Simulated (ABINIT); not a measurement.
This ABINIT 10.8.3 (patched build) run on CsI needs a look.

The input run.abi:

```
# Datasets
ndtset 3

# Pseudopotentials
pp_dirpath "./"
pseudos "55_Cs_9_2.2_2.5_pbe_n_v1.0.psp8, 53_I_7_2.3_2.5_pbe_n_v1.0.psp8"

# Structure
acell 10.4362371526 10.4362371526 10.4362371526
rprim
     0.0000000000     0.7071067812     0.7071067812
     0.7071067812     0.0000000000     0.7071067812
     0.7071067812     0.7071067812     0.0000000000
ntypat 2
znucl 55 53
natom 2
typat 1 2
xred
            0.0            0.0            0.0
            1/2            1/2            1/2

# Plane-wave basis
ecut 680.284656 eV

# k points
ngkpt 4 4 4
nshiftk 4
shiftk
     0.5000000000     0.5000000000     0.5000000000
     0.5000000000     0.0000000000     0.0000000000
     0.0000000000     0.5000000000     0.0000000000
     0.0000000000     0.0000000000     0.5000000000

# Exchange and correlation
ixc 11

# Bands and occupations
nband 8
occopt 1

# SCF cycle
nstep 60
diemac 6.0

# Output
prteig 0
prtebands 0
prtwf 0
prtden 0
prtpot 0

# Dataset 1: ground state
kptopt1 1
tolvrs1 1.0e-15
prtwf1 1

# Dataset 2: derivatives of the wave functions by k
iscf2 -3
rfelfd2 2
rfdir2 1 1 1
getwfk2 1
kptopt2 2
nqpt2 1
qpt2 0.0 0.0 0.0
tolwfr2 1.0e-18
prtwf2 1

# Dataset 3: response at q = 0 to electric field
rfelfd3 3
rfdir3 1 1 1
getwfk3 1
kptopt3 2
nqpt3 1
qpt3 0.0 0.0 0.0
tolvrs3 1.0e-8
```

Potentials or basis: SPMS NC PBE v1.0.

Command:

```sh
$ abinit run.abi > log 2>&1
```

run.abo:

```text
.Version 10.8.3 of ABINIT
 DATASET    1 : space group Fm -3 m (#225); Bravais cF (face-center cubic)
================================================================================
 Values of the parameters that define the memory need for DATASET  1.
     intxc =       0    ionmov =       0      iscf =       7    lmnmax =       8
     lnmax =       8     mgfft =      48  mpssoang =       4    mqgrid =    3001
     natom =       2  nloc_mem =       1    nspden =       1   nspinor =       1
    nsppol =       1      nsym =      48    n1xccc =    2501    ntypat =       2
    occopt =       1   xclevel =       2
       mpw =        4807          nfft =      110592          nkpt =          10
================================================================================
================================================================================

 DATASET    2 : space group Fm -3 m (#225); Bravais cF (face-center cubic)
================================================================================
[... 403 lines left out ...]
 kpt#   1, nband=  8, wtk=  0.00781, kpt= -0.1250 -0.2500  0.0000 (reduced coord)
  -0.00076    0.00266    0.00138    0.00019    0.00057    0.05453    0.04101    0.02892
 prteigrs : prtvol=0 or 1, do not print more k-points.

 2DEtotal=   -0.9977456777E+01 Ha. Also 2DEtotal=   -0.271500430111E+03 eV
    (  non-var. 2DEtotal :   -9.9774567767E+00 Ha)

--------------------------------------------------------------------------------
 Perturbation wavevector (in red.coord.)   0.000000  0.000000  0.000000
 Perturbation : derivative vs k along direction   3
 The set of symmetries contains only one element for this perturbation.
 symkpt : not enough symmetry to change the number of k points.
[... 14 lines left out ...]
     iter   2DEtotal(Ha)        deltaE(Ha) residm    vres2
-ETOT  1  -9.9728071067889     -9.973E+00 8.915E-03 0.000E+00
 ETOT  2  -9.9773142637248     -4.507E-03 1.266E-04 0.000E+00
 ETOT  3  -9.9774501658109     -1.359E-04 6.615E-06 0.000E+00
 ETOT  4  -9.9774564340324     -6.268E-06 3.124E-07 0.000E+00
 ETOT  5  -9.9774567578204     -3.238E-07 1.733E-08 0.000E+00
 ETOT  6  -9.9774567757587     -1.794E-08 1.096E-09 0.000E+00
 ETOT  7  -9.9774567767954     -1.037E-09 5.349E-11 0.000E+00
 ETOT  8  -9.9774567768574     -6.200E-11 4.162E-12 0.000E+00
```

Problem. What happened, and what is wrong with the input?

Solution. The calculation hadn't finished when its time ran out. The input holds a flaw that was put in on purpose: field response without the k derivatives (getddk3 = left out).

The ABINIT run behind this (2 atoms in its input) was stopped at its time limit after 6.7 min of wall time on one thread of Intel Xeon 6975P-C (Granite Rapids). The host was shared with other jobs, which can slow a run.
